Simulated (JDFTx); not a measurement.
# Nb (Im-3m) in JDFTx: a series of runs

The runs below take Nb through relaxation of cell and atoms, with PBE.

Program: JDFTx 1.7.0 (patched build). These are calculated values, not measurements. Logs are shortened: lines on timing, memory, paths and dates and some standing lists are left out, and cuts for length are marked. The log counts tension as positive stress, the text compression.

## (1) The crystal as given

It takes space group Im-3m (No. 229, cubic). Conventional cell: a = 3.328 Å, b = 3.328 Å, c = 3.328 Å, α = 90.00°, β = 90.00°, γ = 90.00°. Nb (site symmetry m-3m) has 8 Nb at 2.88 Å as nearest neighbours.

## (2) Relaxation of cell and atoms, PBE

File Nb.in:

```
lattice \
   -3.1444097851     3.1444097851     3.1444097851 \
    3.1444097851    -3.1444097851     3.1444097851 \
    3.1444097851     3.1444097851    -3.1444097851
coords-type Cartesian
ion Nb     0.0000000000     0.0000000000     0.0000000000 1

ion-species pseudo/Nb.upf
elec-cutoff 41
elec-ex-corr gga-PBE
kpoint-folding 11 11 11
elec-smearing Fermi 0.0018374661
elec-n-bands 12
electronic-SCF nIterations 100 energyDiffThreshold 1e-09
electronic-minimize nIterations 30 energyDiffThreshold 1e-7
forces-output-coords Cartesian
lattice-minimize nIterations 40 energyDiffThreshold 1e-6

dump-name run.$VAR
dump End Ecomponents EigStats BandEigs Kpoints Forces Stress
```

Potentials or basis: PseudoDojo-SR-PBE-0.5-standard with smoothed tails.

Launch:

```sh
jdftx -c 1 -i Nb.in -o Nb.out
```

The program printed:

```text
*************** JDFTx 1.7.0 (patched build) ***************

Input parsed successfully to the following command list (including defaults):
[... the input with its defaults ...]

---------- Setting up symmetries ----------

Found 48 point-group symmetries of the bravais lattice
Found 48 space-group symmetries with basis
Applied RMS atom displacement 0 bohrs to make symmetries exact.

---------- Initializing the Grid ----------
R =
[     -3.14441      3.14441      3.14441  ]
[      3.14441     -3.14441      3.14441  ]
[      3.14441      3.14441     -3.14441  ]
unit cell volume = 124.359
G =
[ -6.11914e-18   0.999104   0.999104  ]
[   0.999104 -6.11914e-18   0.999104  ]
[   0.999104   0.999104 -6.11914e-18  ]
Minimum fftbox size, Smin = [  32  32  32  ]
Chosen fftbox size, S = [  32  32  32  ]

---------- Exchange Correlation functional ----------
Initalized PBE GGA exchange.
Initalized PBE GGA correlation.

---------- Setting up pseudopotentials ----------
Width of ionic core gaussian charges (only for fluid interactions / plotting) set to 0

Reading pseudopotential file 'pseudo/Nb.upf':
  'Nb' pseudopotential, 'PBE' functional
  Generated using ONCVPSP code by D. R. Hamann
  13 valence electrons, 4 orbitals, 6 projectors, 1001 radial grid points, with lMax = 2
    4S    l: 0   occupation:  2.0   eigenvalue: -2.145937
    4P    l: 1   occupation:  6.0   eigenvalue: -1.268628
    4D    l: 2   occupation:  4.0   eigenvalue: -0.111731
    5S    l: 0   occupation:  1.0   eigenvalue: -0.146340
  Core radius for overlap checks: 1.37 bohrs.

Initialized 1 species with 1 total atoms.

Folded 1 k-points by 11x11x11 to 1331 k-points.

---------- Setting up k-points, bands, fillings ----------
Reduced to 56 k-points under symmetry.
Computing the number of bands and number of electrons
Calculating initial fillings.
nElectrons:  13.000000   nBands: 12   nStates: 56

----- Setting up reduced wavefunction bases (one per k-point) -----
average nbasis = 1558.983 , ideal nbasis = 1559.363

---------- Setting up ewald sum ----------
Optimum gaussian width for ewald sums = 1.963302 bohr.
Real space sum over 2197 unit cells with max indices [  6  6  6  ]
Reciprocal space sum over 2197 terms with max indices [  6  6  6  ]

---------- Allocating electronic variables ----------
Initializing wave functions:  linear combination of atomic orbitals
Note: number of bands (12) exceeds available atomic orbitals (10)
Nb pseudo-atom occupations:   s ( 2 2 )  p ( 6 )  d ( 3 )
	FillingsUpdate:  mu: +0.653923104  nElectrons: 13.000000
LCAOMinimize: Iter:   0  F: -57.4288632636246348  |grad|_K:  3.004e-04  alpha:  1.000e+00
	FillingsUpdate:  mu: +0.651977535  nElectrons: 13.000000
LCAOMinimize: Iter:   1  F: -57.4291344043080869  |grad|_K:  3.793e-06  alpha:  7.458e-01  linmin: -7.398e-03  cgtest:  5.381e-02
LCAOMinimize: Encountered beta<0, resetting CG.
	FillingsUpdate:  mu: +0.651975345  nElectrons: 13.000000
LCAOMinimize: Iter:   2  F: -57.4291344618185704  |grad|_K:  5.425e-08  alpha:  9.912e-01  linmin: -6.913e-04  cgtest:  7.485e-03
	FillingsUpdate:  mu: +0.651975434  nElectrons: 13.000000
LCAOMinimize: Iter:   3  F: -57.4291344618285819  |grad|_K:  5.812e-09  alpha:  1.070e+00  linmin:  9.022e-02  cgtest: -8.647e-01
LCAOMinimize: Converged (|Delta F|<1.000000e-06 for 2 iters).

--------- Lattice Minimization ---------

-------- Electronic minimization -----------
Will mix electronic density at each iteration.
	FillingsUpdate:  mu: +0.651975434  nElectrons: 13.000000
	FillingsUpdate:  mu: +0.645938089  nElectrons: 13.000000
SCF: Cycle:  0   F: -57.448401133878932   dF: -1.927e-02   |Residual|: 2.467e-02   |deigs|: 2.319e-01
	FillingsUpdate:  mu: +0.643758897  nElectrons: 13.000000
SCF: Cycle:  1   F: -57.448711833811984   dF: -3.107e-04   |Residual|: 1.239e-02   |deigs|: 7.260e-03
	FillingsUpdate:  mu: +0.642179284  nElectrons: 13.000000
SCF: Cycle:  2   F: -57.448744755756877   dF: -3.292e-05   |Residual|: 2.182e-03   |deigs|: 2.511e-03
	FillingsUpdate:  mu: +0.642404603  nElectrons: 13.000000
SCF: Cycle:  3   F: -57.448746242849481   dF: -1.487e-06   |Residual|: 4.368e-04   |deigs|: 4.941e-04
	FillingsUpdate:  mu: +0.642339677  nElectrons: 13.000000
SCF: Cycle:  4   F: -57.448746456854735   dF: -2.140e-07   |Residual|: 1.759e-04   |deigs|: 1.311e-04
	FillingsUpdate:  mu: +0.642314667  nElectrons: 13.000000
SCF: Cycle:  5   F: -57.448746472974292   dF: -1.612e-08   |Residual|: 8.302e-05   |deigs|: 6.665e-05
	FillingsUpdate:  mu: +0.642325793  nElectrons: 13.000000
SCF: Cycle:  6   F: -57.448746480245383   dF: -7.271e-09   |Residual|: 1.100e-05   |deigs|: 3.821e-05
	FillingsUpdate:  mu: +0.642327143  nElectrons: 13.000000
SCF: Cycle:  7   F: -57.448746480889938   dF: -6.446e-10   |Residual|: 1.857e-05   |deigs|: 2.408e-05
	FillingsUpdate:  mu: +0.642324523  nElectrons: 13.000000
SCF: Cycle:  8   F: -57.448746481415284   dF: -5.253e-10   |Residual|: 2.699e-06   |deigs|: 4.223e-05
SCF: Converged (|Delta E|<1.000000e-09 for 2 iters).

Setting wave functions to eigenvectors of Hamiltonian
# Lattice vectors:
R =
[     -3.14441      3.14441      3.14441  ]
[      3.14441     -3.14441      3.14441  ]
[      3.14441      3.14441     -3.14441  ]
unit cell volume = 124.359

# Strain tensor in Cartesian coordinates:
[            0            0            0  ]
[            0            0            0  ]
[            0            0            0  ]

# Stress tensor in Cartesian coordinates [Eh/a0^3]:
[  6.51362e-05            0            0  ]
[            0  6.51362e-05            0  ]
[            0            0  6.51362e-05  ]

# Ionic positions in cartesian coordinates:
ion Nb   0.000000000000000   0.000000000000000   0.000000000000000 1

# Forces in Cartesian coordinates:
force Nb  -0.000000000000000   0.000000000000000  -0.000000000000000 1

# Energy components:
   Eewald =      -48.8987198711600541
       EH =        7.5868099016603239
     Eloc =      -33.8180516223467791
      Enl =        7.7584106202641756
      Exc =      -13.0555390554326642
 Exc_core =        4.8372002671339693
       KE =       18.1416826121407624
-------------------------------------
     Etot =      -57.4482071477402698
       TS =        0.0005393336750171
-------------------------------------
        F =      -57.4487464814152844

LatticeMinimize: Iter:   0  F: -57.448746481415284  |grad|_K:  2.811e-03

#--- Lowdin population analysis ---
# oxidation-state Nb +0.042

-------- Electronic minimization -----------
Will mix electronic density at each iteration.
	FillingsUpdate:  mu: +0.642324523  nElectrons: 13.000000
	FillingsUpdate:  mu: +0.643049315  nElectrons: 13.000000
SCF: Cycle:  0   F: -57.448754027115129   dF: -8.730e-07   |Residual|: 7.949e-05   |deigs|: 1.606e-05
	FillingsUpdate:  mu: +0.643049159  nElectrons: 13.000000
SCF: Cycle:  1   F: -57.448754036684818   dF: -9.570e-09   |Residual|: 5.404e-05   |deigs|: 1.079e-05
	FillingsUpdate:  mu: +0.643047590  nElectrons: 13.000000
SCF: Cycle:  2   F: -57.448754037992202   dF: -1.307e-09   |Residual|: 2.944e-05   |deigs|: 1.478e-05
	FillingsUpdate:  mu: +0.643048550  nElectrons: 13.000000
SCF: Cycle:  3   F: -57.448754038381452   dF: -3.892e-10   |Residual|: 9.314e-06   |deigs|: 1.825e-05
	FillingsUpdate:  mu: +0.643049342  nElectrons: 13.000000
SCF: Cycle:  4   F: -57.448754038460613   dF: -7.916e-11   |Residual|: 1.029e-06   |deigs|: 1.461e-05
SCF: Converged (|Delta E|<1.000000e-09 for 2 iters).

Setting wave functions to eigenvectors of Hamiltonian
LatticeMinimize: 	Wolfe criterion not satisfied: alpha: 1  (E-E0)/|gdotd0|: -0.956495  gdotd/gdotd0: 0.912997 (taking cubic step)

-------- Electronic minimization -----------
Will mix electronic density at each iteration.
	FillingsUpdate:  mu: +0.643049342  nElectrons: 13.000000
	FillingsUpdate:  mu: +0.644500168  nElectrons: 13.000000
SCF: Cycle:  0   F: -57.448767084257383   dF: -3.517e-06   |Residual|: 1.786e-04   |deigs|: 1.151e-05
	FillingsUpdate:  mu: +0.644498762  nElectrons: 13.000000
SCF: Cycle:  1   F: -57.448767106434829   dF: -2.218e-08   |Residual|: 1.011e-04   |deigs|: 1.273e-05
	FillingsUpdate:  mu: +0.644498626  nElectrons: 13.000000
SCF: Cycle:  2   F: -57.448767112076268   dF: -5.641e-09   |Residual|: 2.042e-05   |deigs|: 1.501e-05
	FillingsUpdate:  mu: +0.644500234  nElectrons: 13.000000
SCF: Cycle:  3   F: -57.448767112876304   dF: -8.000e-10   |Residual|: 5.506e-06   |deigs|: 1.254e-05
	FillingsUpdate:  mu: +0.644500802  nElectrons: 13.000000
SCF: Cycle:  4   F: -57.448767112991995   dF: -1.157e-10   |Residual|: 1.735e-06   |deigs|: 8.397e-06
SCF: Converged (|Delta E|<1.000000e-09 for 2 iters).

Setting wave functions to eigenvectors of Hamiltonian
# Lattice vectors:
R =
[     -3.14134      3.14134      3.14134  ]
[      3.14134     -3.14134      3.14134  ]
[      3.14134      3.14134     -3.14134  ]
unit cell volume = 123.996

# Strain tensor in Cartesian coordinates:
[ -0.000975159            0            0  ]
[            0 -0.000975159            0  ]
[            0            0 -0.000975159  ]

# Stress tensor in Cartesian coordinates [Eh/a0^3]:
[  4.83529e-05            0            0  ]
[            0  4.83529e-05            0  ]
[            0            0  4.83529e-05  ]

# Ionic positions in cartesian coordinates:
ion Nb   0.000000000000000   0.000000000000000   0.000000000000000 1

# Forces in Cartesian coordinates:
force Nb   0.000000000000000   0.000000000000000   0.000000000000000 1

# Energy components:
   Eewald =      -48.9464504389978003
       EH =        7.5689118589738884
     Eloc =      -33.7556664337737615
      Enl =        7.7586745889644328
      Exc =      -13.0571991081695415
 Exc_core =        4.8372002291335940
       KE =       18.1463035660947156
-------------------------------------
     Etot =      -57.4482257377744503
       TS =        0.0005413752175436
-------------------------------------
        F =      -57.4487671129919946
[... 145 lines left out ...]
# Strain tensor in Cartesian coordinates:
[  -0.00374553            0            0  ]
[            0  -0.00374553            0  ]
[            0            0  -0.00374553  ]

# Stress tensor in Cartesian coordinates [Eh/a0^3]:
[ -1.14058e-07            0            0  ]
[            0 -1.14058e-07            0  ]
[            0            0 -1.14058e-07  ]

# Ionic positions in cartesian coordinates:
ion Nb   0.000000000000000   0.000000000000000   0.000000000000000 1

# Forces in Cartesian coordinates:
force Nb   0.000000000000000   0.000000000000000   0.000000000000000 1

# Energy components:
   Eewald =      -49.0825600489272205
       EH =        7.5181107320167460
     Eloc =      -33.5780911403325888
      Enl =        7.7593977009592408
      Exc =      -13.0619625832629200
 Exc_core =        4.8372002977532720
       KE =       18.1596605977534367
-------------------------------------
     Etot =      -57.4482444440400357
       TS =        0.0005475481306832
-------------------------------------
        F =      -57.4487919921707189

LatticeMinimize: Iter:   4  F: -57.448791992170719  |grad|_K:  4.867e-06  alpha:  1.000e+00  linmin:  1.000e+00
LatticeMinimize: Converged (|Delta F|<1.000000e-06 for 2 iters).

#--- Lowdin population analysis ---
# oxidation-state Nb +0.042

Dumping 'run.eigStats' ...
	eMin: -1.346041 at state 0 ( [ +0.000000 +0.000000 +0.000000 ] spin 0 )
	HOMO: +0.650220 at state 24 ( [ +0.090909 +0.181818 -0.181818 ] spin 0 )
	mu  : +0.650734
	LUMO: +0.652412 at state 6 ( [ +0.000000 +0.090909 +0.090909 ] spin 0 )
	eMax: +1.288295 at state 47 ( [ +0.272727 +0.272727 -0.272727 ] spin 0 )
	HOMO-LUMO gap: +0.002192
	Optical gap  : +0.003762 at state 6 ( [ +0.000000 +0.090909 +0.090909 ] spin 0 )
Done!
```

Wall time 34 s (1 thread of Intel Xeon 6975P-C (Granite Rapids), shared host); peak memory 0.08 GiB.

Results:

```
Free energy                            : -1563.2613 eV
Relaxed volume                         : 18.22 Å³/atom
Relaxed cell                           : a = 2.871 Å, b = 2.871 Å, c = 2.871 Å, α = 109.47°, β = 109.47°, γ = 109.47°
Space group after relaxing (to 0.05 Å) : Im-3m (No. 229)
Energy gained by relaxing              : 1.2 meV/atom
Ionic steps                            : 5
Pressure after relaxing                : 0.0 GPa
Band gap on the k mesh                 : none (metal or under the smearing width)
```

The path:
```tsv
step	energy change (eV)	largest force (eV/Å)	pressure (GPa)	volume (Å³)
1	0.0000	0.0000	-1.92	18.43
2	-0.0006	0.0000	-1.42	18.37
3	-0.0012	0.0000	-0.05	18.23
4	-0.0012	0.0000	-0.01	18.22
5	-0.0012	0.0000	0.00	18.22
```

Final structure:
```
Nb
1.0
    -1.65772    1.65772    1.65772
     1.65772   -1.65772    1.65772
     1.65772    1.65772   -1.65772
Nb
1
Direct
  0.00000 0.00000 0.00000
```

## (3) Relaxation of cell and atoms, PBE

Nb.in is that of step 2.

Potentials or basis: PseudoDojo-SR-PBE-0.5-stringent with smoothed tails.

Launch:

```sh
jdftx -c 1 -i Nb.in -o Nb.out
```

Wall time 34 s (1 thread of Intel Xeon 6975P-C (Granite Rapids), shared host); peak memory 0.08 GiB.

It converged, with:

```
Free energy                            : -1563.2613 eV
Relaxed volume                         : 18.22 Å³/atom
Relaxed cell                           : a = 2.871 Å, b = 2.871 Å, c = 2.871 Å, α = 109.47°, β = 109.47°, γ = 109.47°
Space group after relaxing (to 0.05 Å) : Im-3m (No. 229)
Energy gained by relaxing              : 1.2 meV/atom
Ionic steps                            : 5
Pressure after relaxing                : 0.0 GPa
Band gap on the k mesh                 : none (metal or under the smearing width)
```

Step by step:
```tsv
step	energy change (eV)	largest force (eV/Å)	pressure (GPa)	volume (Å³)
1	0.0000	0.0000	-1.92	18.43
2	-0.0006	0.0000	-1.42	18.37
3	-0.0012	0.0000	-0.05	18.23
4	-0.0012	0.0000	-0.01	18.22
5	-0.0012	0.0000	0.00	18.22
```

Final structure:
```
Nb
1.0
    -1.65772    1.65772    1.65772
     1.65772   -1.65772    1.65772
     1.65772    1.65772   -1.65772
Nb
1
Direct
  0.00000 0.00000 0.00000
```

Levels at points of the mesh, in eV from the Fermi level:
```tsv
k point	band 2	band 3	band 4	band 5	band 6	band 7	band 8	band 9
(0.00, 0.00, 0.00)	-29.67	-29.67	-29.67	-5.85	0.40	0.40	0.40	3.27
```

## (4) Relaxation of cell and atoms, PBE

Nb.in, as its differences from that of step 3:

```diff
@@ -8,3 +8,3 @@
 ion-species pseudo/Nb.upf
-elec-cutoff 41
+elec-cutoff 40
 elec-ex-corr gga-PBE
@@ -19,2 +19,2 @@
 dump-name run.$VAR
-dump End Ecomponents EigStats BandEigs Kpoints Forces Stress
+dump End Ecomponents EigStats BandEigs Kpoints Forces Stress ElecDensity KEdensity
```

Potentials or basis: SG15-PBE-1.2 with smoothed tails.

Launch:

```sh
jdftx -c 1 -i Nb.in -o Nb.out
```

It took 43 s on 1 thread of Intel Xeon 6975P-C (Granite Rapids), shared host; peak memory 0.08 GiB.

Results (log left out):

```yaml
Free_energy: -1552.9464 eV
Relaxed_volume: 18.19 Å³/atom
Relaxed_cell: a = 2.870 Å, b = 2.870 Å, c = 2.870 Å, α = 109.47°, β = 109.47°, γ = 109.47°
Space_group_after_relaxing_to_0.05_Å: Im-3m (No. 229)
Energy_gained_by_relaxing: 1.7 meV/atom
Ionic_steps: 5
Pressure_after_relaxing: 0.0 GPa
Band_gap_on_the_k_mesh: none (metal or under the smearing width)
```

Step by step:
| step | energy change (eV) | largest force (eV/Å) | pressure (GPa) | volume (Å³) |
| --- | --- | --- | --- | --- |
| 1 | 0.0000 | 0.0000 | -2.22 | 18.43 |
| 2 | -0.0008 | 0.0000 | -1.64 | 18.37 |
| 3 | -0.0017 | 0.0000 | -0.07 | 18.20 |
| 4 | -0.0017 | 0.0000 | 0.00 | 18.19 |
| 5 | -0.0017 | 0.0000 | 0.01 | 18.19 |

Final structure:
```cif
data_structure
_symmetry_space_group_name_H-M 'P 1'
_symmetry_Int_Tables_number 1
_cell_length_a 2.8696
_cell_length_b 2.8696
_cell_length_c 2.8696
_cell_angle_alpha 109.471
_cell_angle_beta 109.471
_cell_angle_gamma 109.471
_cell_volume 18.19
loop_
_atom_site_label
_atom_site_type_symbol
_atom_site_fract_x
_atom_site_fract_y
_atom_site_fract_z
_atom_site_occupancy
Nb1 Nb 0.00000 0.00000 0.00000 1
```

Levels at points of the mesh, in eV from the Fermi level:
```csv
k point,band 4,band 5,band 6,band 7,band 8,band 9
"(0.00, 0.00, 0.00)",-29.67,-5.86,0.40,0.40,0.40,3.27
```

(Part 1 of 2 ends here.)
